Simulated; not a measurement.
The system is CSO.

```
CELL_PARAMETERS angstrom
3.29399 1.90179 2.02352
-3.29399 1.90179 2.02352
0.00000 -3.80357 2.02352
ATOMIC_POSITIONS crystal
S 0.54100 0.54100 0.54100
O 0.99149 0.99149 0.99149
C 0.79770 0.79770 0.79770
```

The cell comes from a database or a generator and needn't be the stable form of this composition.

Base run:

* Program: an electronic-structure code
* Functional: PBEsol
* Potentials or basis: all-electron LAPW, scalar-relativistic
* Cutoff: 788 eV (chosen from the basis error)
* Basis error allowed: 0.002 eV/atom
* k mesh: 7 × 7 × 7
* Occupations: fermi-dirac, width 0.05 eV
* Spin: no spin polarisation

Its results: band gap on the k mesh 4.91 eV, indirect (least direct gap 5.04 eV); pressure -0.7 GPa; largest force 0.989 eV/Å.

Problem. The run is repeated on the same cell with these changes: functional from PBEsol to LDA. What comes out?

Solution. Band gap on the k mesh 4.78 eV, indirect (least direct gap 4.92 eV); pressure -2.3 GPa; largest force 1.360 eV/Å.

LDA binds more tightly than PBEsol, so the same cell stands under less pressure.

Caveats: forces of over 1 eV/Å show positions far from the minimum, so gaps and moduli don't describe the material at rest (some runs).

A k mesh can miss the band edges.

Wall time of the runs with 3 atoms in the input: PBEsol band structure, 69 s; LDA band structure, 71 s. They ran on 2 threads of Arm Neoverse V2. Launch command: `dft run input.yaml --threads 2 --pin off --max-ram 8192MiB --backend cpu --events-out ev --progress --plain --runs-dir out`. This isn't a like-for-like benchmark. The hosts were shared, and the program was a development build.
